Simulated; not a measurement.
# Which functional gives which lattice for CsO?

Starting cell:

```
Cs O
1.0
    -2.15618    3.21852    3.76277
     2.15618   -3.21852    3.76277
     2.15618    3.21852   -3.76277
Cs O
2 2
Direct
  0.25361 0.25361 0.00000
  0.74639 0.74639 0.00000
  0.61689 0.00000 0.61689
  0.38311 0.00000 0.38311
```

Plane waves and PAW, scalar-relativistic (no spin–orbit coupling), 6×6×6 k-mesh. No spin polarisation. In the setting of the table the starting cell (space group Immm) has 5.401 × 5.401 × 5.401 Å, angles 132.9 / 106.8 / 91.7°. Each functional was followed to zero pressure with shape and atoms relaxed, then fitted over four more volumes within ±4 % of it.

(1) Order the functionals by equilibrium volume, smallest first.
A. PBEsol + D3(BJ)
B. r2SCAN + rVV10
C. revPBE + D4
D. RPBE
E. revPBE

(2) What are the cells and stiffnesses?

Answers

(1) A (24.09 Å³/atom), B (25.42 Å³/atom), C (28.38 Å³/atom), E (29.98 Å³/atom), D (30.72 Å³/atom).

(2) 
```tsv
functional	V0 (Å³/atom)	cell	B0 (GPa)	B′ from the pressures	gap on the mesh	cutoff (eV)
revPBE + D4	28.38	5.562 × 5.562 × 5.562 Å, angles 133.5 / 106.1 / 92.0°	16	–	1.90 eV	420
r2SCAN + rVV10	25.42	5.360 × 5.360 × 5.360 Å, angles 133.2 / 106.9 / 91.4°	28	5.3	2.17 eV	500
revPBE	29.98	5.669 × 5.669 × 5.669 Å, angles 134.1 / 105.2 / 92.4°	11	–	1.80 eV	420
RPBE	30.72	5.731 × 5.731 × 5.731 Å, angles 134.4 / 104.9 / 92.5°	10	–	1.70 eV	420
PBEsol + D3(BJ)	24.09	5.265 × 5.265 × 5.265 Å, angles 133.2 / 106.8 / 91.5°	29	–	1.92 eV	420
```

The volumes span 27.5 %, from PBEsol + D3(BJ) to RPBE, and the stiffness falls as the cell grows. B′ is left blank where a third-order fit to these five points leaves it in doubt. Adding D4 to revPBE pulls the cell in by 5.3 %.

Caveats: gaps at these levels are rough, and mostly too small.

Points behind the fit for revPBE + D4:

```
V (Å³/atom)  E − Emin (meV/atom)  P (GPa)
     27.244                 2.54     0.75
     27.812                 0.61     0.35
     28.379                 0.00    -0.01
     28.947                 0.55    -0.29
     29.515                 2.04    -0.53
```

Timing: 30 of the runs behind this (inputs of 4 atoms) took 6.6 to 30 s of wall time each (median 11 s), on 4 threads of Arm Neoverse V1. Of these: revPBE fixed-volume relaxation (6 runs), 8.4 to 15 s each; RPBE fixed-volume relaxation (6 runs), 9.1 to 15 s each. Launch command: `dft run input.yaml --threads 4 --pin off --max-ram 8192MiB --backend cpu --events-out ev --progress --plain --runs-dir out`. Each time covers all that its run computed. The hosts were shared, and the program was a development build.
